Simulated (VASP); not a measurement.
# Ge₂Sb₂Te₅: restarted molecular dynamics, 2 variants

Ge₂Sb₂Te₅, Cm (no. 8), 9 atoms in the cell. PBE, molecular dynamics; PAW potentials Te, Sb, Ge (PBE set).

| Restart from | Temperature at the end (K) | The same without a restart (K) | Potential energy at the end (eV/atom) | The same without a restart (eV/atom) | Electronic steps in the first step after the restart | Time (s) |
|---|---|---|---|---|---|---|
| CONTCAR with velocities, WAVECAR read | 579.0 | 579.0 | -3.56516 | -3.56516 | 4 | 246 |
| CONTCAR with velocities, no WAVECAR | 579.0 | 579.0 | -3.56516 | -3.56516 | 14 | 248 |

Limits: 180 fs of 9 atoms are too short for converged averages; the cell is only 5.2 Å across, so each atom moves in step with near copies of itself.

## Input of the first row

INCAR.step1:
```
SYSTEM = Ge2Sb2Te5
  GGA = PE
  PREC = Normal
  ENCUT = 200
  EDIFF = 1E-6
  NELMIN = 4
  NELM = 60
  ALGO = Normal
  LREAL = Auto
  LASPH = .True.
  ISMEAR = 0
  SIGMA = 0.05
  ISYM = 0
  LWAVE = .True.
  LCHARG = .False.
  IBRION = 0
  NSW = 30
  POTIM = 3.0
  TEBEG = 600
  ISIF = 2
  RANDOM_SEED = 25234 0 0
  MDALGO = 2
  SMASS = 0
  KPAR = 2
```

INCAR.step2, as INCAR.step1 but for:
```
- LWAVE = .True.
+ LWAVE = .False.
```

KPOINTS:
```
k-points
0
Monkhorst-Pack
  2 2 2
```

POSCAR.step1:
```
Ge2Sb2Te5
1.0
    6.8391360000     -3.0660060000      0.0000000000
    6.8391360000      3.0660060000      0.0000000000
   -6.8309770000      0.0000000000      6.8476090000
Te Sb Ge
5 2 2
Direct
    0.5947020000      0.5947020000      0.3864330000
    0.7952880000      0.7952880000      0.1961120000
    0.0083240000      0.0083240000      0.0064350000
    0.2065190000      0.2065190000      0.8098030000
    0.3999590000      0.3999590000      0.5971180000
    0.9017080000      0.9017080000      0.5878730000
    0.1118700000      0.1118700000      0.4173520000
    0.2842870000      0.2842870000      0.1878300000
    0.4973430000      0.4973430000      0.0110440000
```

Commands (each step's output is kept before the next begins):
```
cat potpaw_PBE.64/Te/POTCAR potpaw_PBE.64/Sb/POTCAR potpaw_PBE.64/Ge/POTCAR > POTCAR
cp INCAR.step1 INCAR
cp POSCAR.step1 POSCAR
mpirun -np 2 vasp_std > vasp.out
cp CONTCAR POSCAR
cp INCAR.step2 INCAR
mpirun -np 2 vasp_std > vasp.out
```

Changes of the last row against the first:
```
(step 1)
- LWAVE = True
+ LWAVE = False
```

VASP 6.6.1 took 246 s on 2 cores (AMD EPYC 7R13 (Zen 3)), a shared host.
